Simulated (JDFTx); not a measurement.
MgBr2 under changes of volume

One of the cells (26.232 Å³/atom); the others are scaled copies at fixed shape and fractional positions:

```
Br Mg
1.0
     3.81000    0.00000    0.00000
    -1.90500    3.29956    0.00000
     0.00000    0.00000    6.26000
Br Mg
2 1
Direct
  0.66667 0.33333 0.75000
  0.33333 0.66667 0.25000
  0.00000 0.00000 0.00000
```

```yaml
Program: JDFTx 1.7.0 (patched build)
Functional: PBEsol
Potentials_or_basis: PseudoDojo-SR-PBEsol-0.4.1-standard with smoothed tails
Cutoff: 1143 eV
Density_cutoff: 9143 eV
k_mesh: 8 × 8 × 5
Occupations: fermi-dirac, width 0.05 eV
Spin: no spin polarisation
```

| volume (Å³/atom) | energy over the lowest point (meV/atom) | pressure (GPa) | gap on the mesh (eV) | largest force (eV/Å) |
| --- | --- | --- | --- | --- |
| 24.658 | ? | ? | ? | ? |
| 25.183 | 0.95 | 0.7 | 4.29 | 0.200 |
| 25.707 | 0.00 | -0.1 | 4.20 | 0.302 |
| 26.232 | 1.75 | -0.9 | 4.12 | 0.398 |
| 26.757 | 5.92 | -1.6 | 4.04 | 0.486 |
| 27.281 | 12.27 | -2.3 | 3.96 | 0.568 |
| 27.806 | 20.56 | -2.8 | 3.89 | 0.644 |

Task: What does the run at 24.658 Å³/atom give?

Result: Energy over the lowest point 4.93 meV/atom; pressure 1.7 GPa; gap on the mesh 4.38 eV; largest force 0.089 eV/Å.

Worked out: A Birch-Murnaghan fit of order 3 (a polynomial in V^(-2/3)) to the other rows has its minimum at 25.62 Å³/atom with B0 = V·E''(V) = 41 GPa and B' = 4.4 at fixed shape and positions, which overstates the stiffness. It gives 4.93 meV/atom at 24.658 Å³/atom, against the run's 4.93, and -dE/dV = 1.7 GPa, against 1.7. A straight line through the other rows of the gap, of slope -4.04 eV per unit of ln V (its deformation potential), extrapolates to 4.37 eV, against the run's 4.38.

Energies are extrapolated to zero smearing.

Caveats: an odd mesh through Γ misses points on the zone boundary, where band edges often lie; the cell's inner coordinates are idealised or old, which leaves forces on the atoms; this functional lacks dispersion, which binds the layers, so the pressure and a relaxed spacing across them are unreliable. Spin-orbit coupling on Br is left out.

Timing: 7 timed runs behind this (PBEsol equation of state; inputs of 3 atoms) needed 1.8 to 2.2 min of wall time each (median 1.9 min), on one thread of Intel Xeon 6975P-C (Granite Rapids). Launch command: `jdftx -c 1 -i MgBr2.in -o MgBr2.out`. The hosts were shared with other jobs, which can slow a run.
